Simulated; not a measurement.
Input and command of a calculation (plane waves; scalar-relativistic PAW potentials unless the input names others):

```yaml
crystal:
  lattice:
    - [3.1887258087, -2.9e-09, 0.0]
    - [-1.5943629018, 2.7615175575, 0.0]
    - [0.0, 0.0, 5.1087549173]
  atoms:
    - { symbol: MGx, position: [0.3333333333, 0.6666666667, 0.25] }
    - { symbol: Mg, position: [0.6666666667, 0.3333333333, 0.75] }
basis:
  ecutwfc: 420
kpoints:
  mp_grid: { grid: [18, 18, 8] }
hamiltonian:
  xc: pbesol
scf:
  occupations: { method: gaussian, width: 0.1 }
  max_iter: 80
output:
  forces: true
  eigenvalues: true
  stress: true
```

```bash
dft run input.yaml --threads 4 --pin off --max-ram 8192MiB --backend cpu --events-out ev --progress --plain --runs-dir out
```

Q: Will this input run?

A: The program refuses it, because of an unknown element (crystal.atoms[0].symbol: "Mg" → "MGx"). With the sound run's settings it is accepted.

Abridged log:
```
Error: YAML parse error: error: line 7 column 17: `MGx` is not an element symbol (H … Og, case-exact)
 --> <input>:7:17
  |
5 |     - [0.0, 0.0, 5.1087549173]
6 |   atoms:
7 |     - { symbol: MGx, position: [0.3333333333, 0.6666666667, 0.25] }
  |                 ^ `MGx` is not an element symbol (H … Og, case-exact)
8 |     - { symbol: Mg, position: [0.6666666667, 0.3333333333, 0.75] }
9 | basis:
  |
```